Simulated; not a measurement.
SrLi2SiO4 — field gradients at the nuclei

The cell is a computed structure from the Materials Project (it need not be an observed phase).

```
Li Sr Si O
1.0
     5.08121    0.00000    0.00000
    -2.54061    4.40046    0.00000
     0.00000    0.00000   12.58122
Li Sr Si O
6 3 3 12
Direct
  0.66409 0.59203 0.74539
  0.92795 0.33591 0.41205
  0.40797 0.07205 0.07872
  0.33591 0.92795 0.58795
  0.59203 0.66409 0.25461
  0.07205 0.40797 0.92128
  0.41933 0.00000 0.83333
  0.58067 0.58067 0.50000
  0.00000 0.41933 0.16667
  0.27731 0.00000 0.33333
  0.72269 0.72269 0.00000
  0.00000 0.27731 0.66667
  0.55061 0.51481 0.10638
  0.96420 0.44939 0.77305
  0.48519 0.03580 0.43972
  0.44939 0.96420 0.22695
  0.51481 0.55061 0.89362
  0.03580 0.48519 0.56028
  0.06662 0.76097 0.99602
  0.69435 0.93338 0.66269
  0.23903 0.30565 0.32935
  0.93338 0.69435 0.33731
  0.76097 0.06662 0.00398
  0.30565 0.23903 0.67065
```

Atom numbers follow the list; atoms alike are taken as one site, whose name carries the number of the first.

All values are calculated (DFT, r2SCAN, plane waves and PAW, scalar-relativistic, 500 eV cutoff, Γ-centred 6×6×2 k-points, Fermi–Dirac smearing 0.02 eV), not measured.

C_Q = eQV_zz/h, which is 24.18 MHz for Q = 1 b and V_zz = 10²¹ V/m²; η = (V_xx − V_yy)/V_zz. Directions are in the Cartesian axes of the cell vectors above, for the atom listed; none is given where the gradient is under 0.02 or η is above 0.95.

**Question.** Give the quadrupolar parameters of the distinct sites.

**Answer.** 

```
site  first atom                                                                         first shell  V_zz (10²¹ V/m²)     η  direction of V_zz (x, y, z)
  Li           1                                         4 O at 1.96–2.04 Å; also 2 O at 3.21–3.27 Å             -0.14  0.44              0.61 -0.38 0.69
  Sr           7                                                                  8 O at 2.59–2.70 Å             -5.74  0.79              0.00 -0.63 0.78
  Si          10                                                                       4 O at 1.66 Å              0.83  0.63              0.00 0.74 -0.67
 O13          13  1 Si at 1.66 Å, 2 Li at 1.98–2.02 Å; also 2 Sr at 2.67–2.70 Å, 2 Li at 3.21–3.27 Å              4.08  0.25             -0.22 -0.60 0.77
 O19          19                       1 Si at 1.66 Å, 2 Li at 1.96–2.04 Å; also 2 Sr at 2.59–2.67 Å              4.24  0.19               1.00 0.08 0.03
```

At O13 and O19 V_zz points along its shortest bond, to Si (within 4°) in each case.

At this cell the principal stresses reach 5 GPa in size with r2SCAN, which can matter for small gradients. The largest force is 0.5 eV/Å, so the atoms aren't at the calculated equilibrium and relaxing them would move these values. Without spin–orbit coupling (the program notes it for Sr) the gradients can shift by some per cent, and by up to a factor of two, as the program warns. With these PAW files V_zz is typically within 2 to 3 % of all-electron values, but misses above 10 % occur on Li.

Timing: the run behind this (24 atoms in its input) took 1.9 min of wall time on one thread of Arm Neoverse V2. Launch command: `dft run input.yaml --threads 1 --pin off --max-ram 2560MiB --backend cpu --events-out ev --progress --plain --runs-dir out`. The host was shared with other jobs. The program was a development build.
